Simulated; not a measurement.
## MgZnO2: single point with PBE

MgZnO2:

```
CELL_PARAMETERS angstrom
3.30570 0.00000 0.00000
-1.65285 2.86282 0.00000
0.00000 0.00000 5.20910
ATOMIC_POSITIONS crystal
Zn 0.66667 0.33333 0.00318
Mg 0.33333 0.66667 0.49674
O 0.66667 0.33333 0.38934
O 0.33333 0.66667 0.88273
```

The cell comes from a database or a generator and needn't be the stable form of this composition.

```json
{"Program": "unnamed code", "Task": "single point", "Functional": "PBE", "Potentials or basis": "built-in PAW", "Cutoff": "420 eV (not typed: the program's choice for these potentials)", "k mesh": "9 × 9 × 5", "Occupations": "fermi-dirac, width 0.05 eV", "Spin": "no spin polarisation"}
```

```
Pressure               : -0.7 GPa
Largest force          : 0.033 eV/Å
Band gap on the k mesh : 1.72 eV, direct
```

Forces on the atoms (eV/Å):
```
Zn   0.000  0.000  0.033
Mg   0.000  0.000 -0.004
O    0.000  0.000 -0.021
O    0.000  0.000 -0.007
```

Levels at points of the mesh, in eV from the valence-band top:
```csv
k point,band 15,band 16,band 17,band 18,band 19,band 20
"(0.00, 0.00, 0.00)",-0.20,0.00,0.00,1.72,6.67,8.81
```

It took 1.9 s on 2 threads of Intel(R) Xeon(R) 6975P-C (Granite Rapids), on a shared host, peak memory 0.43 GiB.

Caveat: odd divisions of the mesh miss points on the zone boundary, where band edges often lie, so the gap on the mesh can be too wide; the pressure holds a Pulay correction of +0.6 GPa for the finite cutoff. Expect the measured gap to be larger: semilocal functionals such as PBE lack the derivative discontinuity.
